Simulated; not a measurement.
Relaxed bulk TiAl₂:

```
Ti Al
1.0
     1.96664   -6.07474    0.00000
     1.96664    6.07474    0.00000
     0.00000    0.00000    4.00775
Ti Al
2 4
Cartesian
  1.9666 -1.8956 0.0000
  1.9666 1.8956 0.0000
  0.0000 0.0000 0.0000
  1.9666 -3.9740 2.0039
  1.9666 3.9740 2.0039
  1.9666 0.0000 2.0039
```

Miller indices refer to the conventional cell of Cmmm (No. 65), a = 3.933 Å, b = 12.149 Å, c = 4.008 Å, α = 90.00°, β = 90.00°, γ = 90.00°.

The (021) slab of 24 planes, 12.9 Å thick with 15 Å of vacuum as cut; outer planes Ti (top) and Al (bottom).

All numbers below come from an electronic-structure code, DFT PBE, scalar-relativistic, plane waves, PAW. Settings: cutoff 420 eV, Γ-centred mesh 9×5×1 on the computed 24-atom cell, Gaussian smearing of 0.10 eV; no spin polarisation. A dipole correction removes the field between periodic images along c.

With the atoms at the bulk's places:

For the slab as cut, the surface energy (mean of both faces) is 2.10 J/m² and the work function is 3.55 eV (top), 4.06 eV (bottom). The dipole of the slab along +c, per cell is 0.08 e·Å.

Question: What changes when all atoms relax within this surface cell and its symmetry?

Answer: The energy falls by 0.109 J/m² a face, and the largest move is 0.22 Å.

- Surface energy (mean of both faces): 1.99 J/m²
- Work function: 3.69 eV (top), 4.02 eV (bottom)
- Dipole of the slab along +c, per cell: 0.05 e·Å

```tsv
plane (bottom to top)	atoms	spacing to next, bulk (Å)	relaxed (Å)	change (%)
1	Al	0.516	0.386	-25.1
2	Al	0.516	0.439	-14.8
3	Al	0.528	0.660	+25.0
4	Ti	0.629	0.386	-38.5
5	Al	0.629	0.803	+27.7
6	Ti	0.528	0.497	-5.8
7	Al	0.516	0.483	-6.4
8	Al	0.516	0.584	+13.3
9	Al	0.528	0.485	-8.2
10	Ti	0.629	0.651	+3.5
11	Al	0.629	0.629	0.0
12	Ti	0.528	0.511	-3.2
13	Al	0.516	0.530	+2.8
14	Al	0.516	0.519	+0.6
15	Al	0.528	0.537	+1.6
16	Ti	0.629	0.629	0.0
17	Al	0.629	0.593	-5.6
18	Ti	0.528	0.521	-1.3
19	Al	0.516	0.640	+24.1
20	Al	0.516	0.479	-7.1
21	Al	0.528	0.396	-25.1
22	Ti	0.629	0.824	+31.1
23	Al	0.629	0.334	-46.9
24	Ti
```

Wall time of the runs, where recorded: PBE single point (2 runs, 6 to 24 atoms), 12 s to 3.5 min each on 2 threads of Intel Xeon Platinum 8259CL (Skylake/Cascade Lake); PBE cell relaxation (6 atoms), 4.3 min on one thread of Intel Xeon at 2.5 GHz (Skylake/Cascade Lake); PBE relaxation (24 atoms), 13 min on 2 threads of Intel Xeon Platinum 8259CL (Skylake/Cascade Lake). Launch command of the longest: `dft run input.yaml --threads 2 --pin off --max-ram 5120MiB --backend cpu --events-out ev --progress --plain --runs-dir out`. The times give a sense of scale, and aren't a controlled comparison. The hosts were shared, and the program was a development build.
